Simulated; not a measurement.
A run of the program is set up as follows.

input.yaml

```yaml
crystal:
  lattice:
    - [3.2696652275, 0.0, 0.0]
    - [-1.6348326138, 2.8316131489, 0.0]
    - [0.0, 0.0, 5.93307177]
  atoms:
    - { symbol: V, position: [0.0, 0.0, 0.0], spin: 2.0 }
    - { symbol: S, position: [0.3333333333, 0.6666666667, 0.23937667] }
    - { symbol: S, position: [0.6666666667, 0.3333333333, 0.76062333] }
hamiltonian:
  xc: pbe
  pseudopotentials: { kind: paw }
magnetization:
  spin_polarized: true
kpoints:
  mp_grid: { grid: [7, 7, 4] }
  band_path:
    path:
      - [[0.0, 0.0, 0.0], [0.5, 0.0, 0.0], [0.3333333333, 0.3333333333, 0.0], [0.0, 0.0, 0.0], [0.0, 0.0, 0.5], [0.5, 0.0, 0.5], [0.3333333333, 0.3333333333, 0.5], [0.0, 0.0, 0.5]]
      - [[0.5, 0.0, 0.5], [0.5, 0.0, 0.0]]
      - [[0.3333333333, 0.3333333333, 0.0], [0.3333333333, 0.3333333333, 0.5]]
    npoints: 14
scf:
  occupations: { method: fermi_dirac, width: 0.05 }
  n_extra_bands: 7
output:
  forces: true
  stress: true
  eigenvalues: true
  fatbands: true
  write_density: true
  write_potential: true
  elf: true
  volumetric_format: npy
```

Potentials or basis: built-in PAW.

Command:

```bash
$ dft run input.yaml --threads 2 --pin off --max-ram 5632MiB --backend cpu --events-out ev --progress --plain --runs-dir out
```

Task: Predict the absolute moment.

Result: 0.89 μB per cell.

Task: Estimate the site moments.

Result: V +0.64; S -0.03 μB.

Task: Predict the largest force.

Result: 0.175 eV/Å.

Levels at the corners of the path, in eV from the Fermi level:
Spin up:
| point | band 9 | band 10 | band 11 | band 12 | band 13 | band 14 | band 15 | band 16 | band 17 | band 18 |
| --- | --- | --- | --- | --- | --- | --- | --- | --- | --- | --- |
| Γ | -3.14 | -0.65 | -0.58 | -0.58 | -0.20 | 0.20 | 0.20 | 3.09 | 3.09 | 6.42 |
| M | -3.47 | -3.12 | -2.86 | -1.59 | -0.75 | 0.38 | 0.91 | 3.02 | 3.17 | 6.56 |
| K | -4.74 | -3.04 | -3.04 | -2.99 | 0.26 | 0.75 | 0.75 | 2.25 | 2.25 | 6.20 |
| Γ | -3.14 | -0.65 | -0.58 | -0.58 | -0.20 | 0.20 | 0.20 | 3.09 | 3.09 | 6.42 |
| A | -3.12 | -2.75 | -0.59 | -0.59 | 0.10 | 0.10 | 0.46 | 3.26 | 3.26 | 6.60 |
| L | -3.44 | -3.20 | -1.81 | -1.40 | -1.04 | 0.38 | 0.89 | 2.86 | 3.56 | 5.52 |
| H | -4.54 | -3.42 | -2.76 | -2.76 | 0.26 | 0.47 | 0.47 | 2.84 | 2.84 | 7.37 |
| A | -3.12 | -2.75 | -0.59 | -0.59 | 0.10 | 0.10 | 0.46 | 3.26 | 3.26 | 6.60 |
| L | -3.44 | -3.20 | -1.81 | -1.40 | -1.04 | 0.38 | 0.89 | 2.86 | 3.56 | 5.52 |
| M | -3.47 | -3.12 | -2.86 | -1.59 | -0.75 | 0.38 | 0.91 | 3.02 | 3.17 | 6.56 |
| K | -4.74 | -3.04 | -3.04 | -2.99 | 0.26 | 0.75 | 0.75 | 2.25 | 2.25 | 6.20 |
| H | -4.54 | -3.42 | -2.76 | -2.76 | 0.26 | 0.47 | 0.47 | 2.84 | 2.84 | 7.37 |
Spin down:
```csv
point,band 9,band 10,band 11,band 12,band 13,band 14,band 15,band 16
Γ,-2.97,-0.66,0.14,0.14,0.17,0.17,0.46,3.25
M,-3.29,-2.94,-2.83,-1.62,-0.17,1.13,1.67,3.32
K,-4.64,-2.98,-2.93,-2.93,0.98,1.41,1.41,2.55
Γ,-2.97,-0.66,0.14,0.14,0.17,0.17,0.46,3.25
A,-2.95,-2.74,0.04,0.04,0.16,0.16,1.11,3.42
L,-3.28,-3.03,-1.79,-1.43,-0.44,1.13,1.63,3.14
H,-4.44,-3.41,-2.65,-2.65,0.99,1.14,1.14,3.11
A,-2.95,-2.74,0.04,0.04,0.16,0.16,1.11,3.42
L,-3.28,-3.03,-1.79,-1.43,-0.44,1.13,1.63,3.14
M,-3.29,-2.94,-2.83,-1.62,-0.17,1.13,1.67,3.32
K,-4.64,-2.98,-2.93,-2.93,0.98,1.41,1.41,2.55
H,-4.44,-3.41,-2.65,-2.65,0.99,1.14,1.14,3.11
```

Time and hardware: the PBE band structure behind this (3 atoms in its input) took 6.8 s of wall time on 2 threads of Arm Neoverse V2, with a peak memory of 0.38 GiB. The host was shared, so the time is rough. The program was a development build.
